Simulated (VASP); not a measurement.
# Al2O3 (R-3) in VASP: settings compared, part 2 of 2

VASP 6.6.1.

### Step 4. Band structure, PBEsol

Contents of POSCAR:

```
Al2O3
1.0
    2.3988000139      1.3849478338      4.4627087000
   -2.3988000139      1.3849478338      4.4627087000
    0.0000000000     -2.7698956675      4.4627087000
Al O
4 6
Direct
    0.6931981500      0.6931981500      0.6931981500
    0.3068018500      0.3068018500      0.3068018500
    0.5000000000      0.5000000000      0.5000000000
    0.0000000000      0.0000000000      0.0000000000
    0.1079725200      0.3960377100      0.7203614700
    0.2796385300      0.8920274800      0.6039622900
    0.6039622900      0.2796385300      0.8920274800
    0.3960377100      0.7203614700      0.1079725200
    0.7203614700      0.1079725200      0.3960377100
    0.8920274800      0.6039622900      0.2796385300
```

Contents of INCAR.step1:

```
  PREC = Accurate
  ENCUT = 520
  EDIFF = 1E-6
  ISMEAR = -1
  SIGMA = 0.05
  LREAL = False
  LASPH = True
  NELM = 100
  ALGO = Normal
  ISIF = 2
  LWAVE = False
  LCHARG = True
  GGA = PS
```

Contents of KPOINTS.step1:

```
regular mesh
0
Gamma
  5 5 5
```

Contents of INCAR.step2:

```
  PREC = Accurate
  ENCUT = 520
  EDIFF = 1E-6
  ISMEAR = 0
  SIGMA = 0.05
  LREAL = False
  LASPH = True
  NELM = 100
  ALGO = Normal
  ISIF = 2
  LWAVE = False
  LCHARG = False
  GGA = PS
  ICHARG = 11
```

Contents of KPOINTS.step2:

```
path GLB1,BZGX,QFP1Z,LP
10
line-mode
reciprocal
 0.0000000000  0.0000000000  0.0000000000  G
 0.5000000000  0.0000000000  0.0000000000  L

 0.5000000000  0.0000000000  0.0000000000  L
 0.5000000000  0.2308730922 -0.2308730922  B1

 0.7691269078  0.5000000000  0.2308730922  B
 0.5000000000  0.5000000000  0.5000000000  Z

 0.5000000000  0.5000000000  0.5000000000  Z
 0.0000000000  0.0000000000  0.0000000000  G

 0.0000000000  0.0000000000  0.0000000000  G
 0.3654365461  0.0000000000 -0.3654365461  X

 0.6345634539  0.3654365461  0.0000000000  Q
 0.5000000000  0.5000000000  0.0000000000  F

 0.5000000000  0.5000000000  0.0000000000  F
 0.6345634539  0.6345634539  0.2308730922  P1

 0.6345634539  0.6345634539  0.2308730922  P1
 0.5000000000  0.5000000000  0.5000000000  Z

 0.5000000000  0.0000000000  0.0000000000  L
 0.7691269078  0.3654365461  0.3654365461  P
```

The run is started by

```
$ cat potpaw_PBE.64/Al/POTCAR potpaw_PBE.64/O/POTCAR > POTCAR
$ cp INCAR.step1 INCAR
$ cp KPOINTS.step1 KPOINTS
$ mpirun -np 1 vasp_std > vasp.out
$ cp INCAR.step2 INCAR
$ cp KPOINTS.step2 KPOINTS
$ mpirun -np 1 vasp_std > vasp.out
```

Wall time 2.9 min (1 thread of Intel Xeon Platinum 8375C at 2.90GHz (Ice Lake), shared host); peak memory 0.32 GiB.

Results (log left out):

```yaml
Band_gap_on_the_k_mesh: 5.97 eV, indirect (least direct gap 5.99 eV)
Band_gap_along_the_path: 5.97 eV, indirect (least direct gap 5.99 eV)
```

Levels at the corners of the path, in eV from the valence-band top:
| point | band 22 | band 23 | band 24 | band 25 | band 26 | band 27 |
| --- | --- | --- | --- | --- | --- | --- |
| Γ | -0.05 | -0.02 | -0.02 | 5.97 | 8.87 | 10.80 |
| L | -0.90 | -0.23 | -0.23 | 9.02 | 9.16 | 9.38 |
| L | -0.90 | -0.23 | -0.23 | 9.02 | 9.16 | 9.38 |
| B1 | -0.79 | -0.52 | -0.30 | 9.07 | 9.37 | 9.73 |
| B | -0.79 | -0.52 | -0.30 | 9.07 | 9.37 | 9.73 |
| Z | -0.82 | -0.07 | -0.07 | 8.20 | 8.24 | 10.47 |
| Z | -0.82 | -0.07 | -0.07 | 8.20 | 8.24 | 10.47 |
| Γ | -0.05 | -0.02 | -0.02 | 5.97 | 8.87 | 10.80 |
| Γ | -0.05 | -0.02 | -0.02 | 5.97 | 8.87 | 10.80 |
| X | -0.73 | -0.45 | -0.32 | 8.83 | 9.36 | 9.63 |
| Q | -0.73 | -0.45 | -0.32 | 8.83 | 9.36 | 9.63 |
| F | -0.78 | -0.45 | -0.40 | 9.22 | 9.24 | 9.86 |
| F | -0.78 | -0.45 | -0.40 | 9.22 | 9.24 | 9.86 |
| P1 | -0.75 | -0.62 | -0.33 | 9.38 | 9.40 | 9.77 |
| P1 | -0.75 | -0.62 | -0.33 | 9.38 | 9.40 | 9.77 |
| Z | -0.82 | -0.07 | -0.07 | 8.20 | 8.24 | 10.47 |
| L | -0.90 | -0.23 | -0.23 | 9.02 | 9.16 | 9.38 |
| P | -0.75 | -0.62 | -0.33 | 9.38 | 9.40 | 9.77 |

Caveat: the log is that of the step along the path at fixed density, whose energy, stress, charges and moments have no meaning; the PAW data sets were made with another functional, which shifts forces and pressure a little. PBEsol gaps usually lie below the measured ones, often by a third to a half.

### Step 5. Band structure, RPBE

POSCAR is that of step 4.

INCAR.step1, as its differences from that of step 4:

```diff
@@ -12,2 +12,2 @@
   LCHARG = True
-  GGA = PS
+  GGA = RP
```

KPOINTS.step1 is that of step 4.

INCAR.step2, as its differences from that of step 4:

```diff
@@ -12,3 +12,3 @@
   LCHARG = False
-  GGA = PS
+  GGA = RP
   ICHARG = 11
```

KPOINTS.step2 is that of step 4.

Potentials or basis: VASP PAW PBE potentials, release 64 (Al, O).

The run is started by

```
$ cat potpaw_PBE.64/Al/POTCAR potpaw_PBE.64/O/POTCAR > POTCAR
$ cp INCAR.step1 INCAR
$ cp KPOINTS.step1 KPOINTS
$ mpirun -np 1 vasp_std > vasp.out
$ cp INCAR.step2 INCAR
$ cp KPOINTS.step2 KPOINTS
$ mpirun -np 1 vasp_std > vasp.out
```

OUTCAR:

```text
PREC = Accurate
   ENCUT = 520
   EDIFF = 1E-6
   ISMEAR = 0
   LREAL = False
   LASPH = True
   NELM = 100
   ISIF = 2
   GGA = RP
   ICHARG = 11

 ion  position               nearest neighbor table
   1  0.693  0.693  0.693-   5 1.83   8 1.83   9 1.83  10 2.00   6 2.00   7 2.00   3 2.59   4 2.79
                             4 2.79   4 2.79   2 2.86   2 2.86   2 2.86   3 3.35   3 3.35   3 3.35
   2  0.307  0.307  0.307-  10 1.83   7 1.83   6 1.83   5 2.00   9 2.00   8 2.00   3 2.59   4 2.79
                             4 2.79   4 2.79   1 2.86   1 2.86   1 2.86   3 3.35   3 3.35   3 3.35
   3  0.500  0.500  0.500-   7 1.92   8 1.92   6 1.92   9 1.92   5 1.92  10 1.92   1 2.59   2 2.59
                             2 3.35   1 3.35   2 3.35   2 3.35   1 3.35   1 3.35
   4  0.000  0.000  0.000-   7 1.91   8 1.91   6 1.91   9 1.91   5 1.91  10 1.91   1 2.79   1 2.79
                             2 2.79   2 2.79   1 2.79   2 2.79
   5  0.108  0.396  0.720-   1 1.83   4 1.91   3 1.92   2 2.00
   6  0.280  0.892  0.604-   2 1.83   4 1.91   3 1.92   1 2.00
   7  0.604  0.280  0.892-   2 1.83   4 1.91   3 1.92   1 2.00
   8  0.396  0.720  0.108-   1 1.83   4 1.91   3 1.92   2 2.00
   9  0.720  0.108  0.396-   1 1.83   4 1.91   3 1.92   2 2.00
  10  0.892  0.604  0.280-   2 1.83   4 1.91   3 1.92   1 2.00

  LATTYP: Found a trigonal (rhomboedric) cell.
 ALAT       =     5.2524366679
 COS(alpha) =     0.5828459811

  Lattice vectors:

 A1 = (   2.3988000139,   1.3849478338,   4.4627087000)
 A2 = (  -2.3988000139,   1.3849478338,   4.4627087000)
 A3 = (   0.0000000000,  -2.7698956675,   4.4627087000)

Analysis of symmetry for initial positions (statically):
=====================================================================
 Subroutine PRICEL returns:
 Original cell was already a primitive cell.

 Routine SETGRP: Setting up the symmetry group for a
 trigonal (rhombohedral) supercell.

 Subroutine GETGRP returns: Found  6 space group operations
 (whereof  6 operations were pure point group operations)
 out of a pool of 12 trial point group operations.

The static configuration has the point symmetry S_6 .

Analysis of symmetry for dynamics (positions and initial velocities):
=====================================================================
 Subroutine PRICEL returns:
 Original cell was already a primitive cell.

 Routine SETGRP: Setting up the symmetry group for a
 trigonal (rhombohedral) supercell.

 Subroutine GETGRP returns: Found  6 space group operations
 (whereof  6 operations were pure point group operations)
 out of a pool of 12 trial point group operations.

The dynamic configuration has the point symmetry S_6 .

 Subroutine INISYM returns: Found  6 space group operations
 (whereof  6 operations are pure point group operations),
 and found     1 'primitive' translations

----------------------------------------------------------------------------------------

                                     Primitive cell

  volume of cell :      88.9564

  direct lattice vectors                    reciprocal lattice vectors
     2.398800014  1.384947834  4.462708700     0.208437551  0.120341476  0.074693052
[... 77 lines left out ...]
   k-points           NKPTS =     90   k-points in BZ     NKDIM =     90   number of bands    NBANDS=     30
   number of dos      NEDOS =    301   number of ions     NIONS =     10
   total plane-waves  NPLWV =  64000
   dimension x,y,z NGX =    40 NGY =   40 NGZ =   40
   dimension x,y,z NGXF=    80 NGYF=   80 NGZF=   80
   ions per type =               4   6
   NGX,Y,Z   is equivalent  to a cutoff of  12.66, 12.66, 12.66 a.u.
   NGXF,Y,Z  is equivalent  to a cutoff of  25.32, 25.32, 25.32 a.u.
 SYSTEM =  unknown system
   PREC   = accura    normal or accurate (medium, high low for compatibility)
   ISTART =      0    job   : 0-new  1-cont  2-samecut
   ICHARG =     11    charge: 1-file 2-atom 10-const
   ISPIN  =      1    spin polarized calculation?
   LNONCOLLINEAR =      F non collinear calculations
   LSORBIT =      F    spin-orbit coupling
   LASPH  =      T    aspherical Exc in radial PAW
   ENCUT  =  520.0 eV  38.22 Ry    6.18 a.u.   9.77  9.77  9.77*2*pi/ulx,y,z
   NELM   =    100;   NELMIN=  2; NELMDL=  0     # of ELM steps
   EDIFF  = 0.1E-05   stopping-criterion for ELM
   LREAL  =      F    real-space projection
   EDIFFG = 0.1E-04   stopping-criterion for IOM
   NSW    =      0    number of steps for IOM
   IBRION =     -1    ionic relax: 0-MD 1-quasi-New 2-CG
   NFREE  =      0    steps in history (QN), initial steepest desc. (CG)
   ISIF   =      2    stress and relaxation
   ISYM   =      2    0-nonsym 1-usesym 2-fastsym
   POTIM  = 0.5000    time-step for ionic-motion
   TEBEG  =    0.0;   TEEND  =   0.0 temperature during run
   PSTRESS=    0.0 pullay stress
   NELECT =      48.0000    total number of electrons
   NUPDOWN=      -1.0000    fix difference up-down
   EMIN   =  10.00;   EMAX   =-10.00  energy-range for DOS
   EFERMI =   0.00;   METHOD = LEGACY
   ISMEAR =     0;   SIGMA  =   0.05  broadening in eV -4-tet -1-fermi 0-gaus
   EFERMI_NEDOS =   21; number of points for ismear=-14 and -15
   IALGO  =     38    algorithm
   IMIX   =      4    mixing-type and parameters
     AMIX     =   0.40;   BMIX     =  1.00
     AMIX_MAG =   1.60;   BMIX_MAG =  1.00
  volume/ion in A,a.u.               =       8.90        60.03
  Fermi-wavevector in a.u.,A,eV,Ry     =   1.332793  2.518614 24.168548  1.776338
  Thomas-Fermi vector in A             =   2.461701
   LORBIT       =      0    0 simple, 1 ext, 2 COOP (PROOUT), +10 PAW based schemes
   GGA     = RP    functional components
   LHFCALC =     F    Hartree Fock is set to
   AEXX    =    0.0000 exact exchange contribution
   IVDW    =     0    specifies the selected vdW correction
   LEPSILON=     F    determine dielectric tensor
   LRPA    =     F    only Hartree local field effects (RPA)
 non-spin polarized calculation
 Gauss-broadening in eV      SIGMA  =   0.05
  energy-cutoff  :      520.00
  volume of cell :       88.96
 maximum number of plane-waves:      2419
 NGX is ok and might be reduce to    40

 number of electron      47.9999997 magnetization

 Free energy of the ion-electron system (eV)
  ---------------------------------------------------
  ext. energy  EPLUGINS =         0.00000000
  ---------------------------------------------------
  free energy    TOTEN  =       -70.33193361 eV

  energy without entropy =      -70.33193361  energy(sigma->0) =      -70.33193361

 E-fermi :   5.8884     XC(G=0): -11.1205

 val. band max:        5.5908792351   @ k =   0.1218   0.0000  -0.1218
 cond. band min:      11.7791577289   @ k =   0.0000   0.0000   0.0000
 fundamental gap:      6.1882784938
 Fermi energy:         5.8884209167

 k-point     1 :       0.0000    0.0000    0.0000
  band No.  band energies     occupation
      1     -13.7047      2.00000
      2     -11.3433      2.00000
      3     -11.0071      2.00000
      4     -11.0071      2.00000
      5     -10.9933      2.00000
      6     -10.9933      2.00000
[... 781 lines left out ...]
     29      16.6630      0.00000
     30      16.9163      0.00000

 [... further k-points ...]

------------------------ aborting loop because EDIFF is reached ----------------------------------------

  FORCE on cell =-STRESS in cart. coord.  units (eV):
  Direction    XX          YY          ZZ          XY          YZ          ZX
  --------------------------------------------------------------------------------------
  -------------------------------------------------------------------------------------
  Total        6.6394146      6.6394146      6.5478835      0.0000000      0.0000000      0.0000000
  in kB      119.5812603    119.5812603    117.9327099      0.0000002      0.0000000      0.0000000
  external PRESSURE =     119.0317435 kB  Pullay stress =       0.0000000 kB

 VOLUME and BASIS-vectors are now :
 -----------------------------------------------------------------------------
  energy-cutoff  :      520.00
  volume of cell :       88.96
      direct lattice vectors                 reciprocal lattice vectors
     2.398800014  1.384947834  4.462708700     0.208437551  0.120341476  0.074693052
    -2.398800014  1.384947834  4.462708700    -0.208437551  0.120341476  0.074693052
     0.000000000 -2.769895668  4.462708700     0.000000000 -0.240682952  0.074693052

 POSITION                                       TOTAL-FORCE (eV/Angst)
 -----------------------------------------------------------------------------------
      0.00000      0.00000      9.28062         0.000000      0.000000      0.061300
      0.00000      0.00000      4.10750         0.000000     -0.000000     -0.061300
      0.00000      0.00000      6.69406         0.000000     -0.000000      0.000000
      0.00000      0.00000      0.00000         0.000000      0.000000      0.000000
     -0.69101     -1.29730      5.46401        -0.005652     -0.172588      0.333648
     -1.46900     -0.05022      7.92411        -0.152292     -0.081399     -0.333648
      0.77799     -1.24708      7.92411         0.146640     -0.091189     -0.333648
     -0.77799      1.24708      5.46401        -0.146640      0.091189      0.333648
      1.46900      0.05022      5.46401         0.152292      0.081399      0.333648
      0.69101      1.29730      7.92411         0.005652      0.172588     -0.333648
 -----------------------------------------------------------------------------------
    total drift:                               -0.000000     -0.000000      0.000000

  FREE ENERGIE OF THE ION-ELECTRON SYSTEM (eV)
  ---------------------------------------------------
  free  energy   TOTEN  =       -70.3319336129 eV

  energy  without entropy=      -70.3319336129  energy(sigma->0) =      -70.33193361
```

Wall time 3.9 min (1 thread of Intel Xeon Platinum 8375C at 2.90GHz (Ice Lake), shared host); peak memory 0.33 GiB.

Results:

| Item | Value |
| --- | --- |
| Band gap on the k mesh | 6.19 eV, indirect (least direct gap 6.21 eV) |
| Band gap along the path | 6.19 eV, indirect (least direct gap 6.21 eV) |

Levels at the corners of the path, in eV from the valence-band top:
```csv
point,band 22,band 23,band 24,band 25,band 26,band 27
Γ,-0.05,-0.02,-0.02,6.19,9.13,11.07
L,-0.87,-0.23,-0.22,9.30,9.44,9.62
L,-0.87,-0.23,-0.22,9.30,9.44,9.62
B1,-0.77,-0.51,-0.30,9.36,9.70,9.99
B,-0.77,-0.51,-0.30,9.36,9.70,9.99
Z,-0.81,-0.07,-0.07,8.39,8.53,10.72
Z,-0.81,-0.07,-0.07,8.39,8.53,10.72
Γ,-0.05,-0.02,-0.02,6.19,9.13,11.07
Γ,-0.05,-0.02,-0.02,6.19,9.13,11.07
X,-0.71,-0.44,-0.31,9.13,9.66,9.87
Q,-0.71,-0.44,-0.31,9.13,9.66,9.87
F,-0.75,-0.43,-0.40,9.52,9.53,10.09
F,-0.75,-0.43,-0.40,9.52,9.53,10.09
P1,-0.74,-0.60,-0.32,9.68,9.71,10.06
P1,-0.74,-0.60,-0.32,9.68,9.71,10.06
Z,-0.81,-0.07,-0.07,8.39,8.53,10.72
L,-0.87,-0.23,-0.22,9.30,9.44,9.62
P,-0.74,-0.60,-0.32,9.68,9.71,10.06
```

Caveat: the log is that of the step along the path at fixed density, whose energy, stress, charges and moments have no meaning; the PAW data sets were made with another functional, which shifts forces and pressure a little. A hybrid or GW would open this gap; RPBE tends to underestimate it.

### Step 6. Band structure, revPBE

POSCAR is that of step 5.

INCAR.step1, as its differences from that of step 5:

```diff
@@ -12,2 +12,2 @@
   LCHARG = True
-  GGA = RP
+  GGA = RE
```

KPOINTS.step1 is that of step 5.

INCAR.step2, as its differences from that of step 5:

```diff
@@ -12,3 +12,3 @@
   LCHARG = False
-  GGA = RP
+  GGA = RE
   ICHARG = 11
```

KPOINTS.step2 is that of step 5.

Potentials or basis: VASP PAW PBE potentials, release 64 (Al, O).

The run is started by

```
$ cat potpaw_PBE.64/Al/POTCAR potpaw_PBE.64/O/POTCAR > POTCAR
$ cp INCAR.step1 INCAR
$ cp KPOINTS.step1 KPOINTS
$ mpirun -np 1 vasp_std > vasp.out
$ cp INCAR.step2 INCAR
$ cp KPOINTS.step2 KPOINTS
$ mpirun -np 1 vasp_std > vasp.out
```

Wall time 3.8 min (1 thread of Intel Xeon Platinum 8375C at 2.90GHz (Ice Lake), shared host); peak memory 0.32 GiB.

The run converged. Its results:

```
Band gap on the k mesh  : 6.17 eV, indirect (least direct gap 6.18 eV)
Band gap along the path : 6.16 eV, indirect (least direct gap 6.18 eV)
```

Levels at the corners of the path, in eV from the valence-band top:
```tsv
point	band 22	band 23	band 24	band 25	band 26	band 27
Γ	-0.05	-0.02	-0.02	6.16	9.10	11.04
L	-0.88	-0.23	-0.22	9.27	9.40	9.59
L	-0.88	-0.23	-0.22	9.27	9.40	9.59
B1	-0.77	-0.51	-0.30	9.32	9.66	9.96
B	-0.77	-0.51	-0.30	9.32	9.66	9.96
Z	-0.81	-0.07	-0.07	8.37	8.50	10.69
Z	-0.81	-0.07	-0.07	8.37	8.50	10.69
Γ	-0.05	-0.02	-0.02	6.16	9.10	11.04
Γ	-0.05	-0.02	-0.02	6.16	9.10	11.04
X	-0.71	-0.44	-0.31	9.09	9.62	9.85
Q	-0.71	-0.44	-0.31	9.09	9.62	9.85
F	-0.75	-0.43	-0.40	9.48	9.50	10.06
F	-0.75	-0.43	-0.40	9.48	9.50	10.06
P1	-0.74	-0.60	-0.32	9.64	9.67	10.02
P1	-0.74	-0.60	-0.32	9.64	9.67	10.02
Z	-0.81	-0.07	-0.07	8.37	8.50	10.69
L	-0.88	-0.23	-0.22	9.27	9.40	9.59
P	-0.74	-0.60	-0.32	9.64	9.67	10.02
```

Caveat: the log is that of the step along the path at fixed density, whose energy, stress, charges and moments have no meaning; the PAW data sets were made with another functional, which shifts forces and pressure a little.

### Step 7. The runs side by side

| level | potentials or basis | gap on the mesh (eV) |
| --- | --- | --- |
| LDA | VASP PAW LDA potentials, release 64 (Al, O) | 5.99 |
| PBE | VASP PAW PBE potentials, release 64 (Al, O) | 6.07 |
| PBEsol | VASP PAW PBE potentials, release 64 (Al, O) | 5.97 |
| RPBE | VASP PAW PBE potentials, release 64 (Al, O) | 6.19 |
| revPBE | VASP PAW PBE potentials, release 64 (Al, O) | 6.17 |

Alike in all rows: task band structure; no spin polarisation; cell as given; k mesh 5 × 5 × 5; cutoff (eV) 520; smearing fermi-dirac 0.05 eV.

Caveats: the PAW data sets were made with another functional, which shifts forces and pressure a little (some runs).

Absolute energies hang on the potentials; compare differences alone.
